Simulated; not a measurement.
The following input was run with an electronic-structure code.

```yaml
crystal:
  lattice:
    - [0.0, 3.111, 3.111]
    - [3.111, 0.0, 3.111]
    - [3.111, 3.111, 0.0]
  atoms:
    - { symbol: Li, position: [0.5, 0.5, 0.5] }
    - { symbol: Li, position: [0.75, 0.75, 0.75] }
    - { symbol: Zn, position: [0.0, 0.0, 0.0] }
    - { symbol: Zn, position: [0.25, 0.25, 0.25] }
basis:
  ecutwfc: 500
kpoints:
  mp_grid: { grid: [12, 12, 12] }
hamiltonian:
  xc: r2scan
scf:
  occupations: { method: gaussian, width: 0.1 }
output:
  forces: true
  stress: true
  eigenvalues: true
  populations: true
```

Run as
```bash
dft run input.yaml --threads 1 --pin off --max-ram 2560MiB --backend cpu --events-out ev --progress --plain --runs-dir out
```

The calculation used an electronic-structure code, DFT r2SCAN, scalar-relativistic, plane waves, PAW.

Part of what the program printed, abridged:

```
Pseudopotentials: kind: paw
Pseudopotential: Li, paw, valence charge 3, recommended cutoff 500 eV (meta_gga)
Pseudopotential: Zn, paw, valence charge 12, recommended cutoff 500 eV (meta_gga)
Functional definition: r2SCAN
Crystal: 4 atoms, lattice volume = 60.219 Å³
Basis set: ecut = 500 eV, 1471 PW (Γ), exchange–correlation on 144×144×144 points (64 copies of the dense FFT grid, shifted against one another)
Bands: 19, of which v1, the nominal top of the filled ones, is band 15 counted from 1 (14 counted from 0)
Symmetry: 48 space group operations
Space group: Fd-3m (ITA 227), of the structure as read, at distance tolerance 3.9e-5 Å
k-points: 72 of 1728
Initial density: superposition of atomic densities (neutral atoms: chi_scale 0, normalization atom), corrected by the library's trained network
Initial wavefunctions: pseudopotential atomic-orbital guess
Functional: x = r2scan, c = r2scan; τ floored in thin density (d = 2e-4 eV/Å³)
SCF iter   1: F=—  HF=-7062.419926 eV  |F-HF|=—  |Δ(HF+E_count)|=         —  Δρ=1.63e-2  dr2=9.42e-2  dr2_τ=3.17e-3  ethr=1.77e-3  ⟨swp⟩=5.6  Hψ=6576  notcnv=0
SCF iter   2: F=—  HF=-7062.421291 eV  |F-HF|=—  |Δ(HF+E_count)|=   1.36e-3  Δρ=2.07e-3  dr2=3.09e-3  dr2_τ=3.95e-4  ethr=3.14e-4  ⟨swp⟩=2.0  Hψ=3146  notcnv=0  defer=23
SCF iter   3: F=—  HF=-7062.417014 eV  |F-HF|=—  |Δ(HF+E_count)|=   4.28e-3  Δρ=2.83e-3  dr2=5.80e-3  dr2_τ=1.43e-5  ethr=1.03e-5  ⟨swp⟩=2.0  Hψ=2486  notcnv=0  defer=23
SCF iter   4: F=—  HF=-7062.415839 eV  |F-HF|=—  |Δ(HF+E_count)|=   1.18e-3  Δρ=7.40e-4  dr2=8.66e-4  dr2_τ=3.61e-6  ethr=1.03e-5  ⟨swp⟩=2.0  Hψ=2210  notcnv=0  defer=23
SCF iter   5: F=—  HF=-7062.415862 eV  |F-HF|=—  |Δ(HF+E_count)|=   2.25e-5  Δρ=2.87e-4  dr2=1.29e-4  dr2_τ=2.85e-7  ethr=2.89e-6  ⟨swp⟩=2.5  Hψ=2252  notcnv=0  defer=23
SCF iter   6: F=—  HF=-7062.415888 eV  |F-HF|=—  |Δ(HF+E_count)|=   2.65e-5  Δρ=1.40e-4  dr2=1.51e-5  dr2_τ=4.85e-8  ethr=4.29e-7  ⟨swp⟩=2.8  Hψ=2437  notcnv=0  defer=23
SCF iter   7: F=—  HF=-7062.415897 eV  |F-HF|=—  |Δ(HF+E_count)|=   8.53e-6  Δρ=1.43e-5  dr2=2.04e-7  dr2_τ=2.52e-9  ethr=5.03e-8  ⟨swp⟩=2.3  Hψ=2361  notcnv=0  defer=23
SCF iter   8: F=-7062.415897 eV  HF=-7062.415897 eV  |F-HF|=4.94e-9  |Δ(HF+E_count)|=   1.50e-7  Δρ=4.19e-6  dr2=1.18e-8  dr2_τ=5.87e-11  ethr=3.33e-10  ⟨swp⟩=6.2  Hψ=6257  notcnv=0
SCF 1 converged in 8 iterations: F = -7062.415897 eV  dr2 = 1.18e-8
SCF converged after 8 iterations
Free energy (F): -7062.415897 eV
Harris-Foulkes:  -7062.415897 eV  (|F-HF|=4.94e-9)
Internal energy: -7062.408499 eV  (E = F + TS)
E sigma→0 (E₀):  -7062.412198 eV
Entropy (-TS):   -0.007398 eV (-1.850 meV/atom)
Fermi energy:    6.174677 eV
--- Per-component energies (eV) ---
  E_band       = -169.057406
  E_kinetic    = 304.296578
  E_local      = -3932.160769  (includes V_loc(G=0)·N_el)
  E_nonlocal   = 1158.168381
  E_hartree    = 1633.386111
  E_xc         = -269.375267
  E_vxc        = -138.997797  (∫ρ·V_xc dr)
  E_paw        = -3733.738989  (= ΣΔE_a)
  E_vpaw       = -835.760642  (= ΣTr[D̂ρ^β])
  E_aug_tail   = -0.000334  (compensation charges beyond the density's cutoff)
  E_vtau       = 8.618919  (kinetic-family band-sum trace: ∫τ·v_τ [+ j·A + Jᵃ·Aᵃ] dr)
  E_ewald      = -2222.618972
  E_core_change = -0.365237  (= ΣΔE_core)
  E_smearing   = -0.007398  (= −TS)
--- Forces (eV/Å), atoms counted from 1 ---
  atom   1  Li     0.00000000     0.00000000     0.00000000
  atom   2  Li     0.00000000     0.00000000     0.00000000
  atom   3  Zn     0.00000000     0.00000000     0.00000000
  atom   4  Zn     0.00000000     0.00000000     0.00000000
--- Stress (GPa, compression-positive) ---
       -2.547026       0.000000       0.000000
        0.000000      -2.547026       0.000000
        0.000000       0.000000      -2.547026
  P = ⅓ Tr σ = -2.5470 GPa (-25.470 kbar)
--- Band table (eV; the first three rows and the last of 72) ---
  k-point 0: bands = ["-41.4414", "-41.3939", "-1.8232", "-1.3112", "-1.3112", "-1.3112", "-1.3029", "-1.3029", "-0.9194", "-0.9194", "-0.9194", "-0.7279", "-0.7279", "9.7281", "9.7281", "9.7281", "9.9035", "9.9035", "9.9035"]
  k-point 1: bands = ["-41.4408", "-41.3945", "-1.7589", "-1.3375", "-1.3375", "-1.3086", "-1.2712", "-1.2712", "-0.9210", "-0.9210", "-0.9140", "-0.7273", "-0.7273", "8.2135", "9.1631", "9.1631", "10.5802", "10.5802", "10.6123"]
  k-point 2: bands = ["-41.4390", "-41.3962", "-1.5842", "-1.3563", "-1.3563", "-1.3003", "-1.2398", "-1.2398", "-0.9220", "-0.9220", "-0.8800", "-0.7267", "-0.7267", "6.6079", "8.6623", "8.6623", "10.4990", "11.1160", "11.1160"]
  k-point 71: bands = ["-41.4174", "-41.4174", "-1.4028", "-1.4028", "-1.2149", "-1.2149", "-1.0657", "-1.0657", "-0.9927", "-0.9927", "-0.6774", "-0.6774", "2.0431", "2.0431", "4.5953", "4.5953", "11.3478", "11.3478", "12.8674"]
--- Löwdin populations: 4 sites ---
  site symbol q [e]
     0     Li      2.9284
     1     Li      2.9284
     2     Zn     11.4013
     3     Zn     11.4013
  spilling = 0.044681 (of n_electrons = 30.000000)
```

The run converged.

Time: 18 s on 1 thread of Arm Neoverse V1 (shared host), peak memory 0.57 GiB.